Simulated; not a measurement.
Al on a Hf site in HfO2

Computed with a plane-wave PAW code (scalar-relativistic, PAW set soft_2): PBE, collinear spin where a state has unpaired electrons to hold, 420 eV cutoff, k-mesh 2×2×2 shifted by half a step.

The relaxed host crystal (Kohn–Sham gap 4.04 eV over the whole zone):

```
Hf O
1.0
     5.16092    0.00000   -0.00536
     0.00000    5.21212    0.00000
    -0.89312    0.00000    5.27689
Hf O
4 8
Direct
  0.27573 0.45706 0.70837
  0.72427 0.95706 0.79163
  0.72427 0.54294 0.29163
  0.27573 0.04294 0.20837
  0.44918 0.74279 0.97665
  0.55082 0.24279 0.52335
  0.55082 0.25721 0.02335
  0.44918 0.75721 0.47665
  0.06712 0.32865 0.34842
  0.93288 0.82865 0.15158
  0.93288 0.67135 0.65158
  0.06712 0.17135 0.84842
```

Supercell of 24 atoms, rows of the matrix [[-1,0,-1],[1,1,0],[1,-1,0]] times the cell vectors; Al on a Hf site at (0.276, 0.457, 0.708) in fractions of the cell above. Atoms are relaxed at the host's cell; charged cells sit in a uniform background. The cell loses 1 of its 8 Hf, so this is a heavily doped crystal.

The defect was relaxed in the charges 0, -1. Distances from the Al atom (Å), by shell of the perfect crystal:

| shell | perfect crystal | state A | state B |
| --- | --- | --- | --- |
| 2 O | 2.06 (2.05 to 2.07) | 1.90 (1.87 to 1.92) | 1.92 (1.88 to 1.97) |
| 3 O | 2.16 (2.15 to 2.17) | 2.02 (1.94 to 2.11) | 2.00 (1.95 to 2.05) |
| 2 O | 2.27 | 2.60 (2.39 to 2.82) | 2.50 (2.15 to 2.86) |

| state | moment of the cell (μB) | moment on Al (μB) | gap of the cell on the mesh (eV) | carriers |
| --- | --- | --- | --- | --- |
| A | 0.00 | 0.00 | 4.19 | none in the bands |
| B | 1.00 | 0.00 | 0.08 | in a band of the host or near its edge |

On this mesh the host's own supercell has a gap of 4.31 eV.

Problem. Which state has which charge?

Solution. A has charge -1; B has charge 0.

Problem. What do these numbers say about the valence and the carriers?

Solution. At charge 0 a carrier lies in a band of the host or at its edge (levels aligned by the semicore states), so it isn't shown to be bound to the defect (semilocal functionals spread carriers too far and can miss a bound one), and no level is taken from that state.

No formation energy is given, since the neutral cell holds a carrier in a band.

Caveats: semilocal functionals make gaps too small, which shifts levels too; small supercell, so energies and levels can be off by tenths of an eV; only one start was made, so other minima are possible.

Aluminium acts as a trivalent acceptor on the tetravalent Hf site. The extra electron of the negative cell fills the valence band and restores a gap of 4.19 eV, close to the host's. In the neutral cell the missing electron leaves a hole, and the moment of 1.00 μB has no share on Al. This fits Al³⁺ in both charges, with the hole in states of mainly O 2p character, since Al has no accessible higher oxidation state.

The relaxation is mainly a size effect. Al³⁺ is much smaller than Hf⁴⁺ and draws in the two nearer oxygen shells, while the outermost pair splits and one of its atoms recedes to more than 2.8 Å, too far for a real Al–O bond. The other stays at 2.39 Å in the negative cell but comes in to 2.15 Å in the neutral one, so the charge probably affects mostly this soft contact. Whether oxygen vacancies, the usual compensating donors in such oxides, would take up the holes isn't tested here.

Timing: 7 of the runs behind this took 3.3 s to 3.7 min of wall time each (median 30 s), on 8 threads of Arm Neoverse V2. Of these: PBE single point (24 atoms), 3.3 s; PBE cell relaxation (2 runs, 12 atoms), 29 to 30 s each; PBE relaxation (2 runs, 24 atoms), 36 s to 3.6 min each; PBE phonon run, 3.7 min. Launch command: `dft run input.yaml --threads 8 --pin off --max-ram 16384MiB --backend cpu --events-out ev --progress --plain --runs-dir out`. The times give a sense of scale, and aren't a controlled comparison. The machines were shared, and the program was a development build.
